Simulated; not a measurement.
Here is a calculation.

input.yaml

```yaml
crystal:
  lattice:
    - [4.3113997005, 0.0, 0.0]
    - [-2.1556998503, 3.7337816665, 0.0]
    - [0.0, 0.0, 7.08878558]
  atoms:
    - { symbol: In, position: [0.3333333333, 0.6666666667, 0.00058814] }
    - { symbol: In, position: [0.6666666667, 0.3333333333, 0.50058814] }
    - { symbol: As, position: [0.3333333333, 0.6666666667, 0.37491186] }
    - { symbol: As, position: [0.6666666667, 0.3333333333, 0.87491186] }
hamiltonian:
  xc: pbesol
  pseudopotentials: { kind: paw }
  dispersion: d3bj
kpoints:
  mp_grid: { grid: [7, 7, 4] }
scf:
  occupations: { method: fermi_dirac, width: 0.05 }
output:
  forces: true
  stress: true
relax:
  f_tol: 0.01
  max_steps: 40
  cell: { stress_tol: 0.05 }
```

Potentials or basis: built-in PAW.

The run is started by

```sh
$ dft run input.yaml --threads 2 --pin off --max-ram 5632MiB --backend cpu --events-out ev --progress --plain --runs-dir out
```

Estimate the relaxed cell.

a = 4.250 Å, b = 4.250 Å, c = 6.986 Å, α = 90.00°, β = 90.00°, γ = 120.00°.

What does it give for the space group after relaxing (to 0.05 Å)?

P6_3mc (No. 186).

What does it give for the relaxed volume?

27.33 Å³/atom.

The path:
```tsv
step	energy change (eV)	largest force (eV/Å)	volume (Å³)
1	0.0000	0.0017	114.11
2	-0.0276	0.0028	106.87
3	-0.0377	0.0004	109.49
4	-0.0378	0.0003	109.30
5	-0.0369	0.0003	109.30
```

Caveat: the plane-wave basis is chosen anew once the cell has moved, so the energies of steps on either side of that aren't comparable; the PAW data sets come from PBE, with cores solved anew for the run's functional, which leaves a small shift of forces and pressure.

Timing: the PBEsol+D3(BJ) cell relaxation behind this (4 atoms in its input) took 28 s on 2 threads of Intel Xeon at 2.5 GHz (Skylake/Cascade Lake), with a peak memory of 0.43 GiB. The host was shared, and the program was a development build.
